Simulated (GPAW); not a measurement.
Runs of GPAW 26.7.0 on ZnPt. Symmetry: P4/mmm, No. 123, tetragonal system. The conventional cell has a = 2.864 Å, b = 2.864 Å, c = 3.510 Å, α = 90.00°, β = 90.00°, γ = 90.00°. Around Pt (site symmetry 4/mmm) lie 8 Zn at 2.68 Å and 4 Pt at 2.86 Å. Zn (site symmetry 4/mmm) is surrounded by 8 Pt at 2.68 Å and 4 Zn at 2.86 Å. 

| level | potentials or basis | eigensolver | pressure (GPa) |
| --- | --- | --- | --- |
| PBE | GPAW PAW data sets (gpaw-data 1.2.1), pw | - | 2.3 |
| RPBE | the program's PAW data sets (release 1.2.1) made for this functional, pw | - | (a) |
| LDA | the program's PAW data sets (release 1.2.1) made for this functional, pw | - | (b) |
| PBEsol | PAW data sets generated in the run's folder for this functional, pw | - | -5.9 |
| BLYP | PAW data sets generated in the run's folder for this functional, pw | davidson | 12.1 |

Alike in all rows: task band structure; no spin polarisation; cell as given; k mesh 9 × 9 × 8; cutoff (eV) 600; smearing fermi-dirac 0.05 eV.

**Question.** Estimate the missing entries.

**Answer.** (a) 6.9; (b) -11.4.

Wall-clock times with 2 atoms in the input: LDA band structure, 41 s; PBE band structure, 43 s; BLYP band structure, 46 s; RPBE band structure, 47 s; PBEsol band structure, 48 s. They ran on one thread of Arm Neoverse V2. The times give a sense of scale, and aren't a controlled comparison. The hosts were shared, so the times are rough.
